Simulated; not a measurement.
## Sr$_{2}$RuO$_{4}$ at several levels of theory

One geometry, relaxed with PBE, and single points on it; plane waves with PAW potentials, scalar-relativistic unless the row names spin-orbit coupling. Meshes are on the primitive cell of 7 atoms. Gaps are the least over mesh and band path; pressure is positive in compression. Smearing is Gaussian, 0.10 eV.

Space group I4/mmm (No. 139). a = 3.880 Å, b = 3.880 Å, c = 12.880 Å, α = 90.00°, β = 90.00°, γ = 90.00°
```tsv
atom	site	symmetry	x	y	z
Sr	4e	4mm	0.0000	0.0000	0.3524
Ru	2a	4/mmm	0.0000	0.0000	0.0000
O	4c	mmm.	0.0000	0.5000	0.0000
O	4e	4mm	0.0000	0.0000	0.1625
```

```json
{"level": "PBE", "cutoff (eV)": "420", "k mesh": "14×14×14", "gap (eV)": "0", "pressure (GPa)": "0.0", "largest moment (μB)": "0.18", "rough cost with bands (core-min)": "10"}
{"level": "LDA", "cutoff (eV)": "420", "k mesh": "14×14×14", "gap (eV)": "0", "pressure (GPa)": "-10.5", "largest moment (μB)": "0.00", "rough cost with bands (core-min)": "12"}
```

Hardware used for the timed run behind this: 2 threads of Arm Neoverse V1. The host was shared, and the program was a development build.
